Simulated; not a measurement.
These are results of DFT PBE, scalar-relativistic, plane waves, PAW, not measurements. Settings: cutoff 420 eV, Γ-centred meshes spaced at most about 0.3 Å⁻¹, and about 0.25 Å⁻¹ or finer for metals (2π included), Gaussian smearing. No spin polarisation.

Temperature and zero-point effects are left out.

Two forms of Ti₂Ag were relaxed alike.

A.

Space group P6_3/mmc (No. 194). a = 2.925 Å, b = 2.925 Å, c = 14.151 Å, α = 90.00°, β = 90.00°, γ = 120.00°
```csv
atom,site,symmetry,x,y,z
Ti,4f,3m.,0.3333,0.6667,0.5778
Ag,2c,-6m2,0.3333,0.6667,0.2500
```

B.

Space group P4_2/nmc:1 (No. 137). a = 2.801 Å, b = 2.801 Å, c = 14.097 Å, α = 90.00°, β = 90.00°, γ = 90.00°
```tsv
atom	site	symmetry	x	y	z
Ti	4d	2mm.	0.5000	0.0000	0.1811
Ag	2b	-4m2	0.5000	0.5000	0.0000
```

Question: Which form is favoured at zero pressure, and by what margin per atom?

Answer: A is lower, by 86 meV/atom. A has Ti and Ag ordered on hcp sites, space group P6_3/mmc (No. 194), 17.5 Å³/atom and no gap on its mesh; B has space group P4_2/nmc (No. 137), 18.4 Å³/atom and no gap. Counting all near atoms (those within 1.25 times the shortest distance at each site), A has Ti 12, Ag 12 and B has Ti 10, Ag 8. The denser one is the lower, and pressure would at first widen the difference. Even the lower one lies +0.06 eV/atom against the reference forms of the elements (uncorrected), so neither is stable at this level. Both come from invented guesses. The lowest form computed isn't among them: it has Ti and Ag ordered on fcc sites, space group I4/mmm (No. 139), 17.4 Å³/atom, is reached from a Materials Project cell and lies 124 meV/atom below the best shown.

Cells relaxed within their symmetry can be saddle points. Some candidate types were left out of the draw beforehand, so a known form may be missing.
